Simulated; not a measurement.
VPbO₃: what changed settings do

The reference input for the program (plane-wave DFT with PAW):

```yaml
crystal:
  lattice:
    - [3.932572, 0.0, 0.0]
    - [0.0, 3.932572, 0.0]
    - [0.0, 0.0, 3.932572]
  atoms:
    - { symbol: V, position: [0.5, 0.5, 0.5], spin: 2.0 }
    - { symbol: Pb, position: [0.0, 0.0, 0.0] }
    - { symbol: O, position: [0.0, 0.5, 0.5] }
    - { symbol: O, position: [0.5, 0.5, 0.0] }
    - { symbol: O, position: [0.5, 0.0, 0.5] }
basis:
  ecutwfc: 420
kpoints:
  mp_grid: { grid: [4, 4, 4] }
hamiltonian:
  xc: pbe
scf:
  occupations: { method: gaussian, width: 0.1 }
  lower_state_search: "off"
output:
  forces: true
  stress: true
  eigenvalues: true
  populations: true
magnetization:
  spin_polarized: true
```

Command:

```bash
dft run input.yaml --threads 1 --pin off --max-ram 1331MiB --backend cpu --events-out ev --progress --plain --runs-dir out
```

The run converges in 46 SCF iterations on 10 irreducible k-points: pressure -4.33 GPa, no gap, cell moment 0.63 μB.

The inputs are trials, many of them unsound on purpose. Their numbers show the effect of the settings and aren't properties of the material. Each trial's input is given as a difference from the reference's; energies are extrapolated to zero smearing where there is one, and pressure is positive in compression.

Problem. Trial 1 (left-handed cell):

```diff
 crystal:
   lattice:
-    - [3.932572, 0.0, 0.0]
-    - [0.0, 3.932572, 0.0]
-    - [0.0, 0.0, 3.932572]
+    - [0.0, 3.932572, 0.0]
+    - [3.932572, 0.0, 0.0]
+    - [0.0, 0.0, 3.932572]
   atoms:
-    - { symbol: V, position: [0.5, 0.5, 0.5], spin: 2.0 }
+    - { symbol: V, position: [0.5, 0.5, 0.5], spin: 0.55 }
+    - { symbol: O, position: [0.5, 0.0, 0.5] }
+    - { symbol: O, position: [0.5, 0.5, 0.0] }
-    - { symbol: O, position: [0.5, 0.5, 0.0] }
-    - { symbol: O, position: [0.5, 0.0, 0.5] }
 kpoints:
-  mp_grid: { grid: [4, 4, 4] }
+  mp_grid: { kspacing: 0.76 }
 scf:
+  n_extra_bands: 5
+  max_iter: 79
```

What happens?

Solution. The run converges in 15 SCF iterations on 4 irreducible k-points: energy 1.01 meV per atom above the reference, pressure -4.80 GPa, no gap, cell moment 0.33 μB.

Problem. Trial 2:

```diff
 crystal:
   atoms:
-    - { symbol: V, position: [0.5, 0.5, 0.5], spin: 2.0 }
+    - { symbol: V, position: [0.5, 0.5, 0.5], spin: 0.55 }
 basis:
-  ecutwfc: 420
+  ecutwfc: 18.0
 scf:
+  n_extra_bands: 20
+  max_iter: 51
```

What does the program give?

Solution. The program refuses the input:

```text
Error: inconsistent input (scf.n_extra_bands, basis.ecutwfc, kpoints): n_bands = 43 exceeds the smallest per-k basis n_pw = 7 (k-point 0, counted from 0 among those solved) — raise basis.ecutwfc
```

Problem. Trial 3:

```diff
 crystal:
   atoms:
-    - { symbol: V, position: [0.5, 0.5, 0.5], spin: 2.0 }
+    - { symbol: V, position: [0.5, 0.5, 0.5], spin: 0.55 }
 kpoints:
-  mp_grid: { grid: [4, 4, 4] }
+  mp_grid: { kspacing: 1.5 }
 hamiltonian:
-  xc: pbe
+  xc: pw92
 scf:
-  occupations: { method: gaussian, width: 0.1 }
+  occupations: { method: tetrahedron_uncorrected }
 output:
+  dos: {}
```

What happens?

Solution. The run converges in 22 SCF iterations on 4 irreducible k-points: pressure -14.21 GPa, no gap, cell moment 0.00 μB. It warns that the printed bands weren't solved further after the SCF; that the starting moments were lost.

Problem. Trial 4:

```diff
 crystal:
   atoms:
-    - { symbol: V, position: [0.5, 0.5, 0.5], spin: 2.0 }
+    - { symbol: V, position: [0.5, 0.5, 0.5], spin: 0.55 }
 kpoints:
-  mp_grid: { grid: [4, 4, 4] }
+  mp_grid: { grid: [2, 2, 2] }
 scf:
-  occupations: { method: gaussian, width: 0.1 }
+  occupations: { method: fixed }
+  max_iter: 54
```

What does the program give?

Solution. The program refuses the input:

```text
Error: inconsistent input (scf.occupations.method, magnetization): a σ = 0 step fill (method: fixed, or a smearing width below the step floor) cannot realise an odd electron count (45) without a locked total moment — the per-k integer fill puts the same N_el/2 bands in each spin channel …
```

Next try, with these keys changed back:

```diff
 scf:
-  occupations: { method: fixed }
+  occupations: { method: gaussian, width: 0.1 }
```

The run converges in 15 SCF iterations on 4 irreducible k-points: energy 73.1 meV per atom above the reference, pressure -3.61 GPa, no gap, cell moment 0.50 μB.

Problem. Trial 5:

```diff
 crystal:
   atoms:
-    - { symbol: V, position: [0.5, 0.5, 0.5], spin: 2.0 }
+    - { symbol: V, position: [0.5, 0.5, 0.5], spin: 0.55 }
 basis:
-  ecutwfc: 420
+  ecutwfc: 190
 kpoints:
-  mp_grid: { grid: [4, 4, 4] }
+  mp_grid: { kspacing: 0.42 }
 hamiltonian:
+  dispersion: d3bjatm
 scf:
-  occupations: { method: gaussian, width: 0.1 }
+  occupations: { method: fermi_dirac }
```

What happens?

Solution. The run converges in 16 SCF iterations on 10 irreducible k-points: pressure 8.49 GPa (unreliable at so low a cutoff), no gap, cell moment 0.61 μB. It warns that the cutoff lies under the recommended one, 420 eV for these potentials.